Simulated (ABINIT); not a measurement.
# CuO (Cccm) in ABINIT: reference runs, part 2 of 2

ABINIT 10.8.3 (patched build). The steps go on from the part before.

## 3. Single point, PBE (atoms moved at random, drawn with an rms of 0.05 Å)

File run.abi:

```
# Pseudopotentials
pp_dirpath "./"
pseudos "Cu.GGA_PBE-JTH.xml, O.GGA_PBE-JTH.xml"

# Structure
acell 3*1.0 Angstrom
rprim
     1.9909680000    -2.1535500000     0.0000000000
     1.9909680000     2.1535500000     0.0000000000
     0.0000000000     0.0000000000     5.1559280000
ntypat 2
znucl 29 8
natom 4
typat 1 1 2 2
xcart
     1.8566275147    -2.0727020768    -0.0301944614
     1.8317995411     1.9962542708     4.8091134721
     3.7678509872     0.0525591384     2.4565469413
     3.7960425323    -0.0328092740     7.2231406879
chkprim 0
chksymtnons 0
tolsym 1.0e-6

# Plane-wave basis
ecut 707.496042 eV
pawecutdg 48.0
pawxcdev 0

# k points
kptopt 1
ngkpt 9 9 5
nshiftk 1
shiftk 0.0 0.0 0.0

# Exchange and correlation
ixc 11

# Bands and occupations
nband 30
occopt 3
tsmear 0.00183747

# SCF cycle
nstep 100
tolvrs 1.0e-9

# Output
iomode 3
prtwf 0
prtden 0
prteig 0
prtebands 0
enunit 2
```

Potentials or basis: JTH PAW PBE v2.0.

The run is started by

```
$ mpirun --bind-to none -np 4 abinit run.abi > log 2>&1
```

run.abo:

```text
.Version 10.8.3 of ABINIT
 Symmetries : space group P1 (#  1); Bravais aP (primitive triclinic)
================================================================================
 Values of the parameters that define the memory need of the present run
     intxc =       0    ionmov =       0      iscf =      17    lmnmax =      18
     lnmax =       6     mgfft =      48  mpssoang =       3    mqgrid =    3039
     natom =       4  nloc_mem =       2    nspden =       1   nspinor =       1
    nsppol =       1      nsym =       1    n1xccc =       1    ntypat =       2
    occopt =       3   xclevel =       2
       mpw =        1920          nfft =       34992          nkpt =         203
Pmy_natom=         1
 PAW method is used; the additional fine FFT grid is defined by:
   mgfftf=        64    nfftf =     82944
================================================================================
================================================================================

--------------------------------------------------------------------------------
------------- Echo of variables that govern the present computation ------------
--------------------------------------------------------------------------------
 -outvars: echo values of preprocessed input variables --------
            acell      1.8897261259E+00  1.8897261259E+00  1.8897261259E+00 Bohr
              amu      6.35460000E+01  1.59994000E+01
          chkprim           0
      chksymtnons           0
[... 274 lines left out ...]
Total energy        : -3.46042572358176E+03
Total energy DC     : -3.46042572079823E+03
Total energy (eV)   : -9.41629809399116E+04
Total energy DC (eV): -9.41629808641677E+04
...

 Cartesian components of stress tensor (hartree/bohr^3)
  sigma(1 1)= -6.84722417E-05  sigma(3 2)= -1.38382026E-05
  sigma(2 2)= -3.38186894E-05  sigma(3 1)=  3.23243277E-05
  sigma(3 3)= -5.08436162E-05  sigma(2 1)=  3.22046108E-05

-Cartesian components of stress tensor (GPa)         [Pressure=  1.5018E+00 GPa]
- sigma(1 1)= -2.01452290E+00  sigma(3 2)= -4.07133976E-01
- sigma(2 2)= -9.94980193E-01  sigma(3 1)=  9.51014553E-01
- sigma(3 3)= -1.49587083E+00  sigma(2 1)=  9.47492362E-01

== END DATASET(S) ==============================================================
================================================================================

 -outvars: echo values of variables after computation  --------
            acell      1.8897261259E+00  1.8897261259E+00  1.8897261259E+00 Bohr
           etotal     -4.2815512682E+02
            fcart      5.6142040752E-03  6.0614400935E-03 -1.8580286543E-03
                       3.7406548405E-03  1.4533541021E-03  5.0816769355E-03
                      -3.5594669467E-03 -6.0932058577E-03 -1.0275544768E-02
                      -5.7953919690E-03 -1.4215883379E-03  7.0518964868E-03
            rprim      1.9909680000E+00 -2.1535500000E+00  0.0000000000E+00
                       1.9909680000E+00  2.1535500000E+00  0.0000000000E+00
                       0.0000000000E+00  0.0000000000E+00  5.1559280000E+00
           strten     -6.8472241703E-05 -3.3818689368E-05 -5.0843616246E-05
                      -1.3838202562E-05  3.2324327660E-05  3.2204610795E-05
           xangst      9.8248496925E-01 -1.0968267033E+00 -1.5978220858E-02
                       9.6934657144E-01  1.0563722666E+00  2.5448732524E+00
                       1.9938608752E+00  2.7813098247E-02  1.2999486580E+00
                       2.0087791983E+00 -1.7361920095E-02  3.8223214406E+00
             xred      5.0139099965E-01 -7.9199999942E-03 -3.0989999972E-03
                      -1.8269999938E-03  4.8869899966E-01  4.9358199966E-01
                       4.9426899966E-01  5.0718399966E-01  2.5212699983E-01
                       5.0850399965E-01  5.0044199965E-01  7.4134499950E-01
 Calculation completed.
```

Results:

```
Free energy                                           : -11650.6945 eV
Pressure                                              : 1.5 GPa
Largest force                                         : 0.641 eV/Å
Band gap on the k mesh                                : none (metal or under the smearing width)
Valence electrons inside the program's atomic spheres : Cu 17.29, 17.31; O 4.51
```

Forces in eV/Å, atoms in the order of the input:
```
Cu   0.289  0.312 -0.096
Cu   0.192  0.075  0.261
O   -0.183 -0.313 -0.528
O   -0.298 -0.073  0.363
```

Levels at points of the mesh, in eV from the Fermi level:
```tsv
k point	band 22	band 23	band 24	band 25	band 26	band 27	band 28	band 29
(0.00, 0.00, 0.00)	-2.30	-2.23	-1.87	0.57	0.80	1.41	6.10	7.28
```

Caveat: the run has no spin polarisation; semilocal functionals often make such compounds metallic where correlation or magnetic order opens a gap, which also shifts bond lengths.
